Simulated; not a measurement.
The system is ScCd.

```
Cd Sc
1.0
     3.52626    0.00000    0.00000
     0.00000    3.52626    0.00000
     0.00000    0.00000    3.52626
Cd Sc
1 1
Direct
  0.00000 0.00000 0.00000
  0.50000 0.50000 0.50000
```

The cell comes from a database or a generator and needn't be the stable form of this composition.

Below is the output of the program for this cell. Logs are shortened: lines on timing, memory, paths and dates and some standing lists are left out, and cuts for length are marked.

```text
Warning: RAYON_NUM_THREADS=2 ignored (pool sized by the plan → 2); use --threads N
Engine: dft, aarch64-unknown-linux-gnu
Pseudopotentials: kind: paw
Pseudopotential: Cd, paw, valence charge 20, recommended cutoff 420 eV (normal), Cd.paw
Pseudopotential: Sc, paw, valence charge 11, recommended cutoff 420 eV (normal), Sc.paw
Functional definition: PBE
  parameter kappa = 0.804
  parameter beta = 0.06672455060314922
  exchange = pbe_x(kappa = kappa, mu = beta*pi^2/3)
  correlation = pbe_c(beta = beta)
Crystal: 2 atoms, lattice volume = 43.847 Å³
Basis set: ecut = 420 eV, 847 PW (Γ), exchange–correlation on 48×48×48 points (8 copies of the dense FFT grid, shifted against one another)
Bands: 20, of which v1, the nominal top of the filled ones, is band 16 counted from 1 (15 counted from 0)
Symmetry: 48 space group operations
Space group: Pm-3m (ITA 221), of the structure as read, at distance tolerance 3.5e-5 Å
k-points: 35 of 512
Non-local potential: Cd, projectors of the file, l = 0: 3, l = 1: 2, l = 2: 2, l = 3: 1
Non-local potential: Sc, projectors of the file, l = 0: 3, l = 1: 2, l = 2: 3, l = 3: 1
PAW form: soft (Blöchl's): semilocal exchange-correlation on the pseudo side does not see the compensation charge
PAW one-centre angular grid: Cd, 590 points (default); XC on 64 Gauss nodes
PAW one-centre angular grid: Sc, 590 points (default); XC on 64 Gauss nodes
Initial density: superposition of atomic densities (neutral atoms: chi_scale 0, normalization atom), corrected by the library's trained network
Initial wavefunctions: pseudopotential atomic-orbital guess
Functional: x = pbe(κ = 0.804, μ = 0.2195149727645171), c = pbe(β = 0.06672455060314922)
SCF iter   1: F=—  HF=-10390.862951 eV  |F-HF|=—  |Δ(HF+E_count)|=         —  Δρ=2.01e-3  dr2=1.34e-3  ethr=1.77e-3  ⟨swp⟩=3.9  Hψ=2668  notcnv=0
preconditioner: auto → Resta (q_TF=auto, 2.575 Å⁻¹)  ε∞=7.7  [insulator: Δε(μ)=0.222 eV  Ē_g=8.393 eV  σ=0.050 eV  W_gap=0.54  n_scr=18 (ndim 8)  ℏωp=21.7 eV  f_vac=0.000  D(μ)=2.28/eV (n_scr^D=18)  ε∞_Penn≈7.7]
SCF iter   2: F=—  HF=-10390.863306 eV  |F-HF|=—  |Δ(HF+E_count)|=   3.55e-4  Δρ=1.15e-3  dr2=3.45e-4  ethr=4.33e-6  ⟨swp⟩=2.2  Hψ=1128  notcnv=0
SCF iter   3: F=—  HF=-10390.863363 eV  |F-HF|=—  |Δ(HF+E_count)|=   5.68e-5  Δρ=2.77e-4  dr2=2.68e-5  ethr=1.11e-6  ⟨swp⟩=1.6  Hψ=731  notcnv=0
SCF iter   4: F=—  HF=-10390.863319 eV  |F-HF|=—  |Δ(HF+E_count)|=   4.38e-5  Δρ=7.49e-5  dr2=2.04e-6  ethr=8.64e-8  ⟨swp⟩=2.6  Hψ=1075  notcnv=0
SCF iter   5: F=—  HF=-10390.863320 eV  |F-HF|=—  |Δ(HF+E_count)|=   4.47e-7  Δρ=2.77e-5  dr2=2.54e-7  ethr=6.57e-9  ⟨swp⟩=2.0  Hψ=1202  notcnv=0
SCF iter   6: F=-10390.863320 eV  HF=-10390.863320 eV  |F-HF|=1.67e-9  |Δ(HF+E_count)|=   5.65e-8  Δρ=6.21e-6  dr2=1.08e-8  ethr=3.23e-10  ⟨swp⟩=7.0  Hψ=3639  notcnv=0
SCF 1 converged in 6 iterations: F = -10390.863320 eV  dr2 = 1.08e-8
  greatest PAW one-centre occupation: 1.000 electrons in one spin orbital (limit 2), on the Cd atom at site 0 (counted from 0), in its partial waves of l = 0
SCF converged after 6 iterations
Free energy (F): -10390.863320 eV
Harris-Foulkes:  -10390.863320 eV  (|F-HF|=1.67e-9)
Internal energy: -10390.844502 eV  (E = F + TS)
E sigma→0 (E₀):  -10390.853911 eV
Entropy (-TS):   -0.018817 eV (-9.409 meV/atom)
Fermi energy:    12.575076 eV
--- Per-component energies (eV) ---
  E_band       = -567.044632
  E_kinetic    = 765.442751
  E_local      = -3983.624777  (includes V_loc(G=0)·N_el)
  E_nonlocal   = 113.143049
  E_hartree    = 1770.821119
  E_xc         = -282.448294
  E_vxc        = -352.679298  (∫ρ·V_xc dr)
  E_paw        = -5035.516060  (= ΣΔE_a)
  E_vpaw       = -650.968228  (= ΣTr[D̂ρ^β])
  E_aug_tail   = 0.000022  (compensation charges beyond the density's cutoff)
  E_ewald      = -3738.662313
  E_smearing   = -0.018817  (= −TS)
  E_closure    = 0.000000  (closes the sum)
  Σ components = -10390.863320   (vs F -10390.863320, Δ=0.00e0)
--- Forces (eV/Å), atoms counted from 1 ---
  atom   1  Cd    -0.00000000    -0.00000000    -0.00000000
  atom   2  Sc     0.00000000    -0.00000000     0.00000000
  max |Σ_I F_I| component: 5.25e-29 eV/Å
--- Stress (GPa, compression-positive) ---
        0.965198      -0.000000      -0.000000
        0.000000       0.965198      -0.000000
        0.000000       0.000000       0.965198
  P = ⅓ Tr σ = 0.9652 GPa (9.652 kbar)
--- Band table (eV; the first three rows and the last of 35) ---
  k-point 0: bands = ["-90.0686", "-51.1016", "-51.1016", "-51.1016", "-37.4521", "-16.0232", "-16.0232", "-16.0232", "3.7305", "3.7305", "4.1608", "4.1608", "4.1608", "5.2504", "12.7230", "12.7230", "14.9678", "14.9678", "14.9678", "17.5060"]
  k-point 1: bands = ["-90.0686", "-51.1021", "-51.1016", "-51.1016", "-37.4510", "-16.0387", "-16.0221", "-16.0221", "3.7435", "3.7846", "4.1429", "4.1429", "4.1662", "5.4682", "12.6150", "12.7249", "14.6270", "14.6270", "14.9557", "16.6023"]
  k-point 2: bands = ["-90.0685", "-51.1034", "-51.1015", "-51.1015", "-37.4482", "-16.0759", "-16.0195", "-16.0195", "3.7752", "3.9087", "4.1002", "4.1002", "4.1792", "6.1235", "11.8952", "12.7294", "14.0659", "14.0659", "14.9265", "15.6398"]
  k-point 34: bands = ["-90.0682", "-51.1046", "-51.1046", "-51.1046", "-37.4298", "-16.1035", "-16.1035", "-16.1035", "3.8357", "3.8357", "3.8357", "4.4459", "4.4459", "11.0705", "11.0705", "11.0705", "13.8194", "15.5792", "15.5792", "17.0770"]
```

**Question.** Write the input and the command behind it.

**Answer.** Single point with PBE, no spin polarisation. The files as run (others can give the same):

input.yaml
```yaml
crystal:
  lattice:
    - [3.52625559, 0.0, 0.0]
    - [0.0, 3.52625559, 0.0]
    - [0.0, 0.0, 3.52625559]
  atoms:
    - { symbol: Cd, position: [0.0, 0.0, 0.0] }
    - { symbol: Sc, position: [0.5, 0.5, 0.5] }
hamiltonian:
  xc: pbe
  pseudopotentials: { kind: paw }
kpoints:
  mp_grid: { grid: [8, 8, 8] }
scf:
  occupations: { method: fermi_dirac, width: 0.05 }
output:
  forces: true
  stress: true
  eigenvalues: true
  write_density: true
  write_potential: true
  elf: true
  volumetric_format: npy
```

Potentials or basis: built-in PAW.
The run is started by
```sh
$ dft run input.yaml --threads 2 --pin off --max-ram 5120MiB --backend cpu --events-out ev --progress --plain --runs-dir out
```

Timing: the PBE single point behind this (2 atoms in its input) took 0.91 s of wall time on 2 threads of Arm Neoverse V2, with a peak memory of 0.32 GiB. The host was shared, and the program was a development build.
